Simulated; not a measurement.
Crystal: NiPt3.

```
CELL_PARAMETERS angstrom
3.85504 0.00000 0.00000
0.00000 3.85504 0.00000
0.00000 0.00000 3.85504
ATOMIC_POSITIONS crystal
Pt 0.50000 0.50000 0.00000
Pt 0.50000 0.00000 0.50000
Pt 0.00000 0.50000 0.50000
Ni 0.00000 0.00000 0.00000
```

The cell comes from a database or a generator and needn't be the stable form of this composition.

| Quantity | Value |
| --- | --- |
| Program | unnamed code |
| Task | single point |
| Functional | PBE |
| Potentials or basis | built-in PAW |
| Cutoff | 420 eV (not typed: the program's choice for these potentials) |
| k mesh | 7 × 7 × 7 |
| Occupations | fermi-dirac, width 0.05 eV |
| Spin | collinear spin, ferromagnetic start |
| Starting moments | [0.0, 0.0, 0.0, 1.0] μB |

On this cell: pressure 4.1 GPa; largest force zero by symmetry; net moment 0.91 μB per cell; site moments Pt +0.11; Ni +0.64 μB; band gap on the k mesh none (metal or under the smearing width).

The same run follows on a disturbed copy (atoms moved at random, drawn with an rms of 0.05 Å):

```
Pt Ni
1.0
     3.85504    0.00000    0.00000
     0.00000    3.85504    0.00000
     0.00000    0.00000    3.85504
Pt Ni
3 1
Direct
  0.51900 0.50665 0.00298
  0.50114 0.99874 0.49690
  0.98661 0.49906 0.49058
  0.00189 0.00760 0.99390
```

What does the disturbed cell give?

The energy (extrapolated to zero smearing) moves by +26.4 meV/atom; pressure 5.3 GPa; largest force 1.640 eV/Å; net moment 0.90 μB per cell; site moments Pt +0.11, +0.10; Ni +0.64 μB; band gap on the k mesh none (metal or under the smearing width).

Forces on the atoms (eV/Å):
```
Pt  -1.279 -0.222 -0.645
Pt  -0.510  0.266  0.172
Pt   1.568  0.082  0.476
Ni   0.221 -0.126 -0.003
```

Stress tensor (GPa, compression positive):
```
 5.32 -0.13  0.76
-0.13  4.65  0.09
 0.76  0.09  5.78
```

Timing: of two timed runs behind this (PBE single point; inputs of 4 atoms), the shorter took 5.8 s of wall time and the longer 66 s, on 2 threads of Arm Neoverse V1. Launch command: `dft run input.yaml --threads 2 --pin off --max-ram 5120MiB --backend cpu --events-out ev --progress --plain --runs-dir out`. The hosts were shared, and the program was a development build.
